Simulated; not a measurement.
Se on an As site in AlAs

Method: DFT PBE, scalar-relativistic, plane waves, PAW. Run with 420 eV cutoff, 2×2×2 k-mesh, Gaussian smearing of 0.01 eV, collinear spin in charge 0 alone.

Host crystal, relaxed:

```
Al As
1.0
     4.04165    0.00000    0.00000
    -2.02083    3.50017    0.00000
     0.00000    0.00000    6.64117
Al As
2 2
Direct
  0.33333 0.66667 0.00070
  0.66667 0.33333 0.50070
  0.33333 0.66667 0.37530
  0.66667 0.33333 0.87530
```

Supercell of 16 atoms, rows in host cell vectors: 0 0 1; 2 0 0; 0 2 0. Atoms relax at the host's cell, keeping the symmetry that the supercell leaves at the site. The cell is small, so energies carry finite-size errors of tenths of an eV. The host's Kohn–Sham gap is 1.70 eV.

Starting moments were lost in some runs.

Defect: Se on an As site at (0.333, 0.667, 0.375) of the host cell, charge +1.

**Question.** Give the relaxed supercell.

**Answer.**
```xyz
16
Lattice="0.0000 0.0000 6.6412 8.0833 0.0000 0.0000 -4.0417 7.0003 0.0000" Properties=species:S:1:pos:R:3 pbc="T T T"
Al    0.0000    2.3334   -0.0810
Al   -2.0342    5.8259   -0.0079
Al    4.0417    2.3489   -0.0079
Al    2.0342    5.8259   -0.0079
Al    2.0953    1.1237    3.3551
Al    0.0000    4.7529    3.3551
Al    5.9880    1.1237    3.3551
Al    4.0417    4.6669    3.3559
Se    0.0000    2.3334    2.4886
As   -2.0379    5.8238    2.4782
As    4.0417    2.3532    2.4782
As    2.0379    5.8238    2.4782
As    2.0242    1.1648    5.8267
As    0.0000    4.6707    5.8267
As    6.0591    1.1648    5.8267
As    4.0417    4.6669    5.8217
```
Around the defect: 4 Al at 2.57 Å. The run ended with a moment of 0.00 μB (no spin polarisation).

This wurtzite form isn't the usual stable structure of the compound.

Cost: 4 runs of about 2.9 core-minutes in all, on Arm Neoverse V1 (shared hosts).